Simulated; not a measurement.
The system is TlBiS2.

```
CELL_PARAMETERS angstrom
2.05205 1.18475 7.29067
-2.05205 1.18475 7.29067
0.00000 -2.36950 7.29067
ATOMIC_POSITIONS crystal
Bi 0.00000 0.00000 0.00000
Tl 0.50000 0.50000 0.50000
S 0.73760 0.73760 0.73760
S 0.26240 0.26240 0.26240
```

```yaml
Program: an electronic-structure code
Task: single point
Functional: PBE
Potentials_or_basis: built-in PAW
Cutoff: "420 eV (not typed: the program's choice for these potentials)"
k_mesh: 8 × 8 × 8
Occupations: fermi-dirac, width 0.05 eV
Spin: no spin polarisation
```

On this cell: pressure 2.3 GPa; largest force 0.115 eV/Å; band gap on the k mesh 0.35 eV, direct.

The same run follows on a disturbed copy (atoms moved at random, drawn with an rms of 0.05 Å):

```
CELL_PARAMETERS angstrom
2.05205 1.18475 7.29067
-2.05205 1.18475 7.29067
0.00000 -2.36950 7.29067
ATOMIC_POSITIONS crystal
Bi 0.99923 0.00089 0.00619
Tl 0.48914 0.50153 0.51186
S 0.72247 0.74982 0.73775
S 0.25977 0.25677 0.26695
```

**Question.** What changes?

**Answer.** The energy moves by +5.0 meV/atom; pressure 2.4 GPa; largest force 0.484 eV/Å; band gap on the k mesh 0.48 eV, direct.

Forces on the atoms (eV/Å):
```
Bi  -0.063 -0.003 -0.479
Tl   0.009  0.022  0.118
S    0.200 -0.049  0.288
S   -0.146  0.030  0.073
```

Stress tensor (GPa, compression positive):
```
 2.27  0.30  0.56
 0.30  2.41 -0.13
 0.56 -0.13  2.41
```

Caveats: spin-orbit coupling is left out, which as a rule narrows the gap of such compounds by several tenths of an eV.

A k mesh can miss the band edges.

Of two timed runs behind this (PBE single point; inputs of 4 atoms), the shorter needed 4.3 s of wall time and the longer 30 s, on 2 threads of Arm Neoverse V1. Launch command: `dft run input.yaml --threads 2 --pin off --max-ram 5120MiB --backend cpu --events-out ev --progress --plain --runs-dir out`. The hosts were shared, so the times are rough. The program was a development build.
